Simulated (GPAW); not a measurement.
The system is CuO.

```
Cu O
1.0
     4.16094    0.00000    0.00000
     0.00000    4.16094    0.00000
     0.00000    0.00000    3.88764
Cu O
3 3
Direct
  0.50000 0.00000 0.50000
  0.00000 0.50000 0.50000
  0.00000 0.00000 0.00000
  0.00000 0.00000 0.50000
  0.50000 0.00000 0.00000
  0.00000 0.50000 0.00000
```

Measurements of this composition are mostly on another form, of space group No. 15.

```yaml
Program: GPAW 26.7.0
Task: relaxation of cell and atoms
Functional: PBEsol
Dispersion: D3
Potentials_or_basis: PAW data sets generated in the run's folder for this functional
Cutoff: 800 eV
Basis: pw
k_mesh: 4 × 4 × 4
Occupations: fermi-dirac, width 0.05 eV
Spin: no spin polarisation
```

At the start: pressure -5.7 GPa; volume 11.22 Å³/atom.

Where does the relaxation end?

Over 9 steps the energy falls by 7.5 meV/atom and the volume is 10.69 Å³/atom (-4.7 %); space group P4/mmm (No. 123, to 0.05 Å).

Step by step:
```csv
step,energy change (eV),largest force (eV/Å),pressure (GPa),volume (Å³)
1,0.0000,0.0000,-5.67,67.31
2,-0.0060,0.0000,-5.24,67.12
3,-0.0332,0.0000,0.12,64.93
4,-0.0341,0.0000,-0.11,65.00
5,-0.0380,0.0000,-0.85,65.13
6,-0.0424,0.0000,-1.27,65.04
7,-0.0454,0.0000,-1.00,64.62
8,-0.0454,0.0000,-0.36,64.25
9,-0.0451,0.0000,-0.07,64.15
```

Final structure:
```
Cu O
1.0
     4.05818    0.00000    0.00000
     0.00000    4.05818    0.00000
     0.00000    0.00000    3.89548
Cu O
3 3
Direct
  0.50000 0.00000 0.50000
  0.00000 0.50000 0.50000
  0.00000 0.00000 0.00000
  0.00000 0.00000 0.50000
  0.50000 0.00000 0.00000
  0.00000 0.50000 0.00000
```

Caveat: the k mesh is coarse (spacing up to 0.40 Å⁻¹), so the values aren't converged; with this Cu data set, volumes or pressures lay over 1.5 % or 2 GPa off other programs in two to four cells of ten; the real-space grid changes only in steps as the cell moves; an odd number of electrons without spin polarisation forces a metal; a magnetic or distorted state may lie lower; the run has no spin polarisation; pairwise dispersion overbinds metals, which lowers pressure and volume.

Run time: the PBEsol+D3 cell relaxation behind this (6 atoms in its input) took 8.8 min (wall time) on one thread of Arm Neoverse V1. The host was shared with other jobs, which can slow a run.
